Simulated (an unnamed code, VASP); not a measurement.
# Cu: VASP and the unnamed code over several settings

```
Cu
1.0
     0.00000    1.78307    1.78307
     1.78307    0.00000    1.78307
     1.78307    1.78307    0.00000
Cu
1
Direct
  0.00000 0.00000 0.00000
```

Change from the starting cell: volume scaled by 0.96.

Single points on this cell with VASP 6.6.1 and the unnamed code. Each row is one pair of runs. Alike in all rows: spin: off; k mesh: 13 × 13 × 13; smearing: fermi-dirac, width 0.05 eV; VASP's potentials, cutoff: VASP PAW PBE potentials, release 64 (Cu), 520 eV.

| level | unnamed code's potentials, cutoff | gap on the k mesh at the Fermi level (eV), VASP | gap on the k mesh at the Fermi level (eV), the unnamed code | pressure (GPa), VASP | pressure (GPa), the unnamed code |
| --- | --- | --- | --- | --- | --- |
| PBE | unnamed-code PAW, 420 eV | none | none | 9.0 | 8.4 |
| PBE | SSSP precision PAW, 1225 eV | none | none | 9.0 | 8.6 |
| PBE | unnamed-code PAW polarizable, 420 eV | none | none | 9.0 | 8.4 |
| PBE | SPMS NC, 952 eV | none | none | 9.0 | 8.7 |
| PBE | PseudoDojo stringent (PBE files), 1415 eV | none | none | 9.0 | 8.3 |
| PBE | unnamed-code PAW earlier set, 700 eV | none | none | 9.0 | 8.4 |
| PBE | SSSP efficiency PAW, 1225 eV | none | none | 9.0 | 8.6 |
| PBE | JTH PAW, 1350 eV | none | none | 9.0 | 8.3 |

Pressure (GPa): the two programs differ by at most 0.69.

A gap of «none» marks a metal or a gap that the smearing closes.

Caveats: the pressure holds a Pulay correction of +0.6 GPa for the finite cutoff (unnamed code).

Wall times: PBE single point in the unnamed code (8 runs), 0.64 to 2.2 s each on 1 to 2 threads. They ran on various AMD EPYC, Arm Neoverse and Intel Xeon processors. The times give a sense of scale, and aren't a controlled comparison. The hosts were shared, and the unnamed code was a development build.
